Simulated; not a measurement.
Crystal: HfN.

```
Hf N
1.0
     3.13391    0.00000    0.00000
    -1.56695    2.71404    0.00000
     0.00000    0.00000    5.41677
Hf N
2 2
Direct
  0.33333 0.66667 0.25000
  0.66667 0.33333 0.75000
  0.00000 0.00000 0.50000
  0.00000 0.00000 0.00000
```

The cell comes from a database or a generator and needn't be the stable form of this composition.

Base run:

| Item | Value |
| --- | --- |
| Program | unnamed code |
| Functional | r2SCAN |
| Potentials or basis | all-electron LAPW, scalar-relativistic |
| Cutoff | 316 eV |
| Density cutoff | 1262 eV |
| Basis error allowed | 0.002 eV/atom |
| k mesh | 10 × 10 × 5 |
| Occupations | fermi-dirac, width 0.05 eV |
| Spin | no spin polarisation |

Its results: pressure 2.2 GPa.

Question: The run is repeated on the same cell with these changes: functional from r2SCAN to LDA. What comes out?

Answer: Pressure -8.8 GPa.

Not every run made on this cell is shown here.

Wall time of the runs with 4 atoms in the input: LDA band structure, 27 s; r2SCAN band structure, 32 s. They ran on 2 threads of Arm Neoverse V1. This isn't a like-for-like benchmark. The hosts were shared with other jobs. The program was a development build.
